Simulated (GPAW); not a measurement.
Runs of GPAW 26.7.0 on TePd. It takes space group P6_3/mmc (No. 194, hexagonal). Conventional cell: a = 4.152 Å, b = 4.152 Å, c = 5.672 Å, α = 90.00°, β = 90.00°, γ = 120.00°. Te (site symmetry -6m2) is surrounded by 6 Pd at 2.79 Å. Around Pd (site symmetry -3m) lie 6 Te at 2.79 Å and 2 Pd at 2.84 Å. 

```tsv
task	level	potentials or basis	U	cell	k mesh	band path	band points	optimizer	fmax	max steps	mesh quality	gap on the mesh (eV)	pressure (GPa)	relaxed volume (Å³/atom)
band structure	PBE+U	GPAW PAW data sets (gpaw-data 1.2.1), pw	Pd d U = 2 eV	as given	5 × 5 × 4	GMKGALHA,LM,KH	60	-	-	-	not flagged	-	3.4	-
relaxation of cell and atoms	PBE+D3	GPAW PAW data sets (gpaw-data 1.2.1), pw	-	relaxed	5 × 5 × 3	-	-	BFGS	0.02 eV/Å	60	coarse	none	0.0	21.24
relaxation of cell and atoms	PBE	GPAW PAW data sets (gpaw-data 1.2.1), pw	-	relaxed	5 × 5 × 3	-	-	BFGS	0.02 eV/Å	60	coarse	none	0.0	(b)
relaxation of cell and atoms	PBE+D3M(BJ)	GPAW PAW data sets (gpaw-data 1.2.1), pw	-	relaxed	5 × 5 × 3	-	-	BFGS	0.02 eV/Å	60	coarse	none	0.1	19.58
relaxation of cell and atoms	PBEsol+D3	PAW data sets generated in the run's folder for this functional, pw	-	relaxed	5 × 5 × 4	-	-	BFGS	0.02 eV/Å	40	not flagged	none	-0.1	20.38
relaxation of cell and atoms	PBE+D3(op)	GPAW PAW data sets (gpaw-data 1.2.1), pw	-	relaxed	5 × 5 × 3	-	-	BFGS	0.02 eV/Å	60	coarse	none	0.0	21.30
relaxation of cell and atoms	PBE+D3(BJ)	GPAW PAW data sets (gpaw-data 1.2.1), pw	-	relaxed	5 × 5 × 3	-	-	BFGS	0.02 eV/Å	60	coarse	none	0.1	21.06
relaxation of cell and atoms	PBE+D3(BJ)+ATM	GPAW PAW data sets (gpaw-data 1.2.1), pw	-	relaxed	5 × 5 × 3	-	-	BFGS	0.02 eV/Å	60	coarse	none	-0.1	(a)
```

Alike in all rows: no spin polarisation; cutoff (eV) 600; smearing fermi-dirac 0.05 eV.

Q: Estimate the missing entries.

A: (a) 21.21; (b) 21.96.

Caveats: some runs use coarse meshes; the real-space grid changes only in steps as the cell moves (some runs); pairwise dispersion overbinds metals, which lowers pressure and volume (some runs); spin-orbit coupling is left out, which moves the levels of the heavy elements (some runs); U without spin polarisation on a metal has little footing (some runs); the U is typed as a test and isn't derived for this compound (some runs).

A k mesh can miss the band edges, and the runs leave out spin-orbit coupling on Pd, Te.

A gap of «none» marks a metal or a gap under the smearing width.

Timing: 8 timed runs behind this (inputs of 4 atoms) took 2.2 to 5.6 min of wall time each (median 2.6 min), on one thread of AMD EPYC 7B13 (Zen 3) or Arm Neoverse N1. Of these: PBE+D3 cell relaxation, 2.2 min; PBE+U band structure, 2.2 min; PBEsol+D3 cell relaxation, 2.6 min; PBE+D3(BJ) cell relaxation, 2.6 min; PBE cell relaxation, 3.1 min. This isn't a like-for-like benchmark. The hosts were shared with other jobs.
